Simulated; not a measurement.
LaAs: all-electron results

```yaml
crystal:
  lattice:
    - [0.00000, 3.09908, 3.09908]
    - [3.09908, 0.00000, 3.09908]
    - [3.09908, 3.09908, 0.00000]
  atoms:
    - { symbol: La, position: [0.00000, 0.00000, 0.00000] }
    - { symbol: As, position: [0.50000, 0.50000, 0.50000] }
```

Atoms are numbered in the order listed.

Conventional cell: a = 6.198 Å, b = 6.198 Å, c = 6.198 Å, α = 90.00°, β = 90.00°, γ = 90.00°. La (atom 1) has 6 As at 3.10 Å as nearest neighbours. Around As (atom 2) lie 6 La at 3.10 Å.

The cell is the one relaxed in the Materials Project (mp-708), not relaxed further here; entries there can be hypothetical.

No spin–orbit coupling, which matters for the heavy atoms here.

Methods: DFT, PBEsol, all-electron LAPW, scalar-relativistic; DFT, PBEsol, PAW with the program's default frozen-core files, scalar-relativistic.

For LAPW: a Γ-centred 10×10×10 k mesh, Fermi–Dirac smearing of 0.05 eV, basis error target 1 meV/atom, no spin polarisation. PAW takes a cutoff of 420 eV at this cell (files made with PBE, cores remade for this functional). The runs share mesh, smearing and spin set-up. Values come from LAPW unless marked.

- Pressure at this cell: -2.77 GPa
- Band gap: none at this level of theory (metallic, semimetallic, or a small gap that the functional closes)
- Density of states at the Fermi level (0.2 eV bin): 0.07 states/eV per cell
- Löwdin charges (with 0.03 e of the cell spilling out of the atomic basis, so their sizes and signs hang on that basis): La1 0.47, As2 -0.44 e
- Bader charges (from the PAW run): La1 +1.55, As2 -1.55 e
- Volume per atom: 29.76 Å³

Run times: of two timed runs behind this (inputs of 2 atoms), the shorter needed 11 s of wall time and the longer 12 s, on one thread (processor not recorded). The program was a development build.
